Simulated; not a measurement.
**Symmetry broken, then relaxed in ScAl**

Level of theory: DFT r2SCAN, scalar-relativistic, plane waves, PAW. Cutoff 500 eV, Γ-centred 10×10×10 k-points, Gaussian smearing of 0.15 eV. No spin polarisation. Energies are free energies at this smearing, counted from the undisturbed cell; pressure is positive in compression.

Zero of the scan (relaxed at this level; it needn't be the usual structure):

```
CELL_PARAMETERS angstrom
3.36910 0.00000 0.00000
0.00000 3.36910 0.00000
0.00000 0.00000 3.36910
ATOMIC_POSITIONS crystal
Sc 0.50000 0.50000 0.50000
Al 0.00000 0.00000 0.00000
```

The atoms are displaced (Å, in the unstrained cell):

```tsv
atom	ux	uy	uz
Sc1	0.013	-0.016	-0.003
Al2	-0.013	0.016	0.003
```

Cell and atoms are then relaxed.

Does the relaxation return to the undisturbed structure?

Yes (up to a choice of domain or origin): same space group and volume, and an energy 0.0 meV/atom from it. The disturbance itself cost 2.3 meV/atom. The final space group reads Pm-3m (tolerance 0.05 Å) and the volume changes by 0.13 %.

Final structure:

```yaml
crystal:
  lattice:
    - [3.37044, -0.00001, 0.00000]
    - [-0.00001, 3.37029, 0.00000]
    - [0.00000, 0.00000, 3.37077]
  atoms:
    - { symbol: Sc, position: [0.50000, 0.50000, 0.50000] }
    - { symbol: Al, position: [0.00000, 0.00000, 0.00000] }
```

The relaxation, step by step (energy from the first step; small jumps at an unchanged geometry come where the plane waves are selected anew for the new cell):

```
step  ΔE (meV/atom) largest force component (eV/Å) pressure (GPa)
   1            0.0                           0.168            0.12
   2           -0.2                           0.161            0.10
   3           -2.3                           0.000           -0.06
   4           -2.3                           0.000           -0.03
   5           -2.3                           0.000           -0.03
```

Frames along the relaxation (Å, eV/Å):

```xyz
2
Lattice="3.369 0.000 0.000 0.000 3.369 0.000 0.000 0.000 3.369" Properties=species:S:1:pos:R:3:forces:R:3 pbc="T T T" step=1
Sc    1.698    1.669    1.681   -0.141    0.168    0.036
Al   -0.013    0.016    0.003    0.141   -0.168   -0.036
2
Lattice="3.369 0.003 0.001 0.003 3.369 -0.001 0.001 -0.001 3.369" Properties=species:S:1:pos:R:3:forces:R:3 pbc="T T T" step=2
Sc    1.674    1.701    1.688    0.135   -0.161   -0.034
Al    0.012   -0.015   -0.003   -0.135    0.161    0.034
2
Lattice="3.371 -0.001 0.000 -0.001 3.371 0.000 0.000 0.000 3.371" Properties=species:S:1:pos:R:3:forces:R:3 pbc="T T T" step=3
Sc    1.685    1.685    1.686    0.000    0.000    0.000
Al    0.000    0.000    0.000    0.000    0.000    0.000
2
Lattice="3.370 0.000 0.000 0.000 3.370 0.000 0.000 0.000 3.371" Properties=species:S:1:pos:R:3:forces:R:3 pbc="T T T" step=4
Sc    1.685    1.685    1.685    0.000    0.000    0.000
Al    0.000    0.000    0.000    0.000    0.000    0.000
2
Lattice="3.370 0.000 0.000 0.000 3.370 0.000 0.000 0.000 3.371" Properties=species:S:1:pos:R:3:forces:R:3 pbc="T T T" step=5
Sc    1.685    1.685    1.685    0.000    0.000    0.000
Al    0.000    0.000    0.000    0.000    0.000    0.000
```

Wall times with 2 atoms in the input, where recorded: r2SCAN single point (2 runs), 7.9 to 9.7 s each on 1 to 2 threads; r2SCAN cell relaxation, 55 s on 2 threads. They ran on Intel Xeon 6975P-C (Granite Rapids) or Intel Xeon at 2.5 GHz (Skylake/Cascade Lake). Launch command of the longest: `dft run input.yaml --threads 2 --pin off --max-ram 5120MiB --backend cpu --events-out ev --progress --plain --runs-dir out`. The times give a sense of scale, and aren't a controlled comparison. The hosts were shared, so the times are rough. The program was a development build.
